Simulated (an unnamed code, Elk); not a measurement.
W (Im-3m): two all-electron programs compared

```yaml
crystal:
  lattice:
    - [-1.58234, 1.58234, 1.58234]
    - [1.58234, -1.58234, 1.58234]
    - [1.58234, 1.58234, -1.58234]
  atoms:
    - { symbol: W, position: [0.00000, 0.00000, 0.00000] }
```

Cell and positions are as listed in the database, not relaxed. Both programs use PBEsol, scalar-relativistic bands, a 12×12×12 mesh for the density and a 20×20×20 mesh for the levels. Elk 11.2.3 with local patches: APW+lo, RKmax 7.5, extra and conduction local orbitals on the fine mesh. The unnamed code: LAPW with a basis error target of 1 meV/atom.

Q: How do the interband spectra along x compare, as means of ε₂ over windows of 3 eV (independent particles; Gaussian lines of σ = 0.15 eV in the unnamed code, Lorentzian lines of half width 0.14 eV in Elk)?

A: 

```
window (eV)    Elk  unnamed  unnamed/Elk
     3 to 6  20.19   21.19        1.05
     6 to 9   5.59    5.17        0.92
    9 to 12   3.92    3.94        1.01
   12 to 15   2.26    2.19        0.97
   15 to 18   2.40    2.46        1.02
```

Lorentzian tails move some weight between windows, most of all next to a gap or a strong peak.

Limits of these numbers: no spin-orbit coupling on heavy atoms; these sums move with the mesh, by several per cent and more for small sheets; Fermi surface not resolved by the mesh.

Wall time: PBEsol band structure in the unnamed code, 2.1 min on one thread of Arm Neoverse V1. Time covers all that its run computed. The hosts were shared with other jobs. The unnamed code was a development build.
